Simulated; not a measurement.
Set up this calculation, as the native input.

* Task: single point
* Functional: PBEsol
* Potentials or basis: built-in PAW
* Cutoff: 420 eV (not typed: the program's choice for these potentials)
* k mesh: 7 × 7 × 5
* Occupations: fermi-dirac, width 0.05 eV
* Spin: collinear spin, ferrimagnetic start
* Starting moments: [0.0, 0.0, 0.0, 0.0, 4.0, -2.0] μB

The system is MnGaGe.

```xyz
6
Lattice="3.9460 0.0000 0.0000 0.0000 3.9460 0.0000 0.0000 0.0000 5.9109" Properties=species:S:1:pos:R:3 pbc="T T T"
Ge    1.9730    0.0000    4.2502
Ge    0.0000    1.9730    1.6606
Ga    1.9730    0.0000    1.7510
Ga    0.0000    1.9730    4.1599
Mn    1.9730    1.9730    0.0000
Mn    0.0000    0.0000    0.0000
```

The cell is a database's computed one.

The input as run:

input.yaml

```yaml
crystal:
  lattice:
    - [3.945957, 0.0, 0.0]
    - [0.0, 3.945957, 0.0]
    - [0.0, 0.0, 5.910882]
  atoms:
    - { symbol: Ge, position: [0.5, 0.0, 0.719053] }
    - { symbol: Ge, position: [0.0, 0.5, 0.280947] }
    - { symbol: Ga, position: [0.5, 0.0, 0.296227] }
    - { symbol: Ga, position: [0.0, 0.5, 0.703773] }
    - { symbol: Mn, position: [0.5, 0.5, 0.0], spin: 4.0 }
    - { symbol: Mn, position: [0.0, 0.0, 0.0], spin: -2.0 }
hamiltonian:
  xc: pbesol
  pseudopotentials: { kind: paw }
magnetization:
  spin_polarized: true
kpoints:
  mp_grid: { grid: [7, 7, 5] }
scf:
  occupations: { method: fermi_dirac, width: 0.05 }
output:
  forces: true
  stress: true
  eigenvalues: true
```

Potentials or basis: built-in PAW.

Command:

```bash
$ dft run input.yaml --threads 2 --pin off --max-ram 5632MiB --backend cpu --events-out ev --progress --plain --runs-dir out
```

It gave:

| Quantity | Value |
| --- | --- |
| Pressure | -6.2 GPa |
| Largest force | 0.313 eV/Å |
| Band gap on the k mesh | none (metal or under the smearing width) |
| Net moment | 4.20 μB per cell |
| Absolute moment | 4.82 μB per cell |
| Site moments | Ge -0.06; Ga -0.03; Mn +2.16 μB |

Caveat: the PAW data sets come from PBE, with cores solved anew for the run's functional, which leaves a small shift of forces and pressure; the starting moments weren't kept.

It took 8.3 s on 2 threads of AMD EPYC 9R45 96-Core Processor (Zen 5), on a shared host, peak memory 0.55 GiB.
